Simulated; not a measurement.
The system is CuO.

```
CELL_PARAMETERS angstrom
2.87950 0.00000 0.00000
0.03907 2.87928 0.00000
0.01750 0.01724 5.17634
ATOMIC_POSITIONS crystal
Cu 0.00000 0.50000 0.00000
Cu 0.50000 0.00000 0.50000
O 0.99842 0.00167 0.74989
O 0.00158 0.99833 0.25011
```

The cell comes from a database or a generator and needn't be the stable form of this composition.

A run of the program on this cell left the log below. Logs are shortened: lines on timing, memory, paths and dates and some standing lists are left out, and cuts for length are marked.

```text
Warning: RAYON_NUM_THREADS=2 ignored (pool sized by the plan → 2); use --threads N
Cu: projections on atomic orbitals take those of the free atom 1s2 2s2 2p6 3s2 3p6 3d10 4s1, of charge +0.00 (hamiltonian.pseudopotentials.projection_atoms)
O: projections on atomic orbitals take those of the free atom 1s2 2s2 2p4, of charge +0.00 (hamiltonian.pseudopotentials.projection_atoms)
LAPW: plane waves up to 10.829 Å⁻¹, error target 1.0e-3 eV per atom; small_component_spin mean_spin; O in spheres of 0.868 Å, 8 of its electrons in bands, Dirac shells []; Cu in spheres of 1.068 Å, 19 of its electrons in bands, Dirac shells [] (how accurate: hamiltonian.pseudopotentials.lapw.basis_error, Limitations)
Engine: dft, x86_64-unknown-linux-gnu
Pseudopotentials: kind: all_electron
Pseudopotential: Cu, LAPW, valence charge 19, lapw/all_electron/scalar/gaussian/Cu, Koelling and Harmon's equation, gaussian nucleus
Pseudopotential: O, LAPW, valence charge 8, lapw/all_electron/scalar/gaussian/O, Koelling and Harmon's equation, gaussian nucleus
Functional definition: PBEsol
  exchange = pbesol_x
  correlation = pbesol_c
Crystal: 4 atoms, lattice volume = 42.916 Å³
Basis set: ecut = 446.807279138609 eV, 881 PW (Γ), exchange–correlation at level 2
Bands: 33, of which v1, the nominal top of the filled ones, is band 27 counted from 1 (26 counted from 0)
Symmetry: 2 space group operations
Space group: P-1 (ITA 2), of the structure as read, at distance tolerance 3.5e-5 Å
k-points: 203 of 405
Non-local potential: Cu, projectors of the file, none
Non-local potential: O, projectors of the file, none
Initial density: superposition of atomic densities (chi_scale 0.1, normalization cell, long waves kept (reshape's long-wave potential 0.00 eV rms))
Initial wavefunctions: plane waves of lowest kinetic energy (no species holds an atomic orbital)
Functional: x = pbesol(κ = 0.804, μ = 0.12345679012345678), c = pbesol(β = 0.046)
iter 1 solved again at ethr=2.17e-2 eV; its pass at ethr=1.00e-1 eV (dr2=1.17e1 eV) is discarded
SCF iter   1: F=—  HF=-94082.867932 eV  |F-HF|=—  |Δ(HF+E_count)|=         —  Δρ=1.58e-1  dr2=1.17e1  ethr=2.17e-2  ⟨swp⟩=2.0  Hψ=43500  notcnv=0
[... 21 lines left out ...]
Fermi energy:    11.207792 eV
--- Per-component energies (eV) ---
  E_band       = -2887.107372
  E_kinetic    = 95603.547619
  E_xc         = -4054.756553
  E_electrostatic = -185625.488870  (all electrons and nuclei)
  E_smearing   = -0.019237  (= −TS)
  E_closure    = 0.000000  (closes the sum)
  E_atoms      = -94055.158867  (free atoms, spherical and without spin; not in F)
  Σ components = -94076.717041   (vs F -94076.717041, Δ=0.00e0)
  Basis errors (estimates in eV, not in F): energy 4.4e-4 per atom: plane waves 3.9e-4 (2.3e-4 summed), levels above the bands 4.1e-98, relativity 7.0e-8, radial functions 4.5e-5, core shells 8.5e-9; eigenvalues (radial functions only) 5.5e-6; not estimated: angular momenta, meshes, grids; target (lapw.basis_error) 1.0e-3; muffin-tin radii O 0.868 Å, Cu 1.068 Å
--- Forces (eV/Å), atoms counted from 1 ---
  atom   1  Cu     0.00000000     0.00000000     0.00000000
  atom   2  Cu     0.00000000     0.00000000     0.00000000
  atom   3  O      0.00523434    -0.00669994     0.00949924
  atom   4  O     -0.00523434     0.00669994    -0.00949924
  max |Σ_I F_I| component: 0.00e0 eV/Å
--- Stress (GPa, compression-positive) ---
       -0.703016      -0.092781      -0.014946
       -0.092781      -0.744839      -0.002846
       -0.014946      -0.002846      -4.636391
  P = ⅓ Tr σ = -2.0281 GPa (-20.281 kbar)
--- Band table (eV; the first three rows and the last of 203) ---
  k-point 0: bands = ["-493.8200", "-493.8200", "-101.2666", "-101.2626", "-58.9045", "-58.9001", "-58.8702", "-58.8626", "-58.5990", "-58.5961", "-8.7764", "-7.4352", "2.7234", "5.6103", "5.6386", "7.3056", "7.7089", "7.7133", "7.7474", "8.0703", "8.4138", "8.7469", "8.7576", "8.8000", "8.8853", "9.1879", "11.8859", "11.9192", "12.6227", "17.2381", "18.4821", "24.6752", "25.8617"]
  k-point 1: bands = ["-493.8200", "-493.8200", "-101.2666", "-101.2626", "-58.9045", "-58.9001", "-58.8697", "-58.8631", "-58.5990", "-58.5961", "-8.6692", "-7.5910", "3.1162", "5.6304", "5.6543", "7.0609", "7.4718", "7.5029", "7.5064", "7.7445", "8.6526", "8.8081", "8.8770", "9.0696", "9.0851", "9.0993", "11.7155", "11.7456", "13.1383", "16.3615", "19.6788", "24.7856", "25.3706"]
  k-point 2: bands = ["-493.8200", "-493.8200", "-101.2666", "-101.2626", "-58.9045", "-58.9001", "-58.8687", "-58.8640", "-58.5990", "-58.5961", "-8.3720", "-7.9641", "4.1746", "5.6232", "5.6681", "5.6798", "7.2689", "7.2697", "7.5772", "7.7022", "8.7659", "8.8293", "8.8553", "8.9086", "9.5650", "9.5742", "11.3782", "11.3941", "14.1680", "15.2533", "21.6166", "23.6845", "25.1335"]
  k-point 202: bands = ["-493.8200", "-493.8200", "-101.2657", "-101.2618", "-58.9193", "-58.9010", "-58.8668", "-58.8631", "-58.6082", "-58.5994", "-7.9936", "-7.2965", "4.0158", "4.1547", "5.3072", "5.6353", "6.7359", "7.0050", "8.0316", "8.4920", "8.5480", "8.7349", "8.9221", "9.1412", "9.3388", "9.6376", "11.1030", "11.6881", "15.0598", "16.7445", "18.8745", "21.7669", "22.6808"]
--- Löwdin populations: 4 sites ---
  site symbol       q [e]
     0     Cu     28.0011
     1     Cu     28.0002
     2      O      8.8840
     3      O      8.8840
  spilling = 0.003119 (of n_electrons = 74.000000)
```

Problem. Write the input and the command behind it.

Solution. Single point with PBEsol, no spin polarisation. The files as run (others can give the same):

input.yaml
```yaml
crystal:
  lattice:
    - [2.8795009639, 0.0, 0.0]
    - [0.039072758, 2.8792794796, 0.0]
    - [0.0174953863, 0.0172449008, 5.1763391994]
  atoms:
    - { symbol: Cu, position: [0.0, 0.5, 0.0] }
    - { symbol: Cu, position: [0.5, 0.0, 0.5] }
    - { symbol: O, position: [0.99842397, 0.00167178, 0.7498871] }
    - { symbol: O, position: [0.00157603, 0.99832822, 0.2501129] }
kpoints:
  mp_grid: { grid: [9, 9, 5] }
scf:
  occupations: { method: fermi_dirac, width: 0.05 }
hamiltonian:
  xc: pbesol
  pseudopotentials: { kind: all_electron, lapw: { basis_error: 0.001 } }
output:
  forces: true
  stress: true
  eigenvalues: true
  populations: true
```

Potentials or basis: all-electron LAPW, scalar-relativistic.
The run is started by
```bash
$ dft run input.yaml --threads 2 --pin off --max-ram 8192MiB --backend cpu --events-out ev --progress --plain --runs-dir out
```

Caveat: the run has no spin polarisation; semilocal functionals often make such compounds metallic where correlation or magnetic order opens a gap, which also shifts bond lengths.

The PBEsol single point behind this (4 atoms in its input) took 68 s of wall time on 2 threads of Intel Xeon Platinum 8375C (Ice Lake), with a peak memory of 1.3 GiB. The host was shared, and the program was a development build.
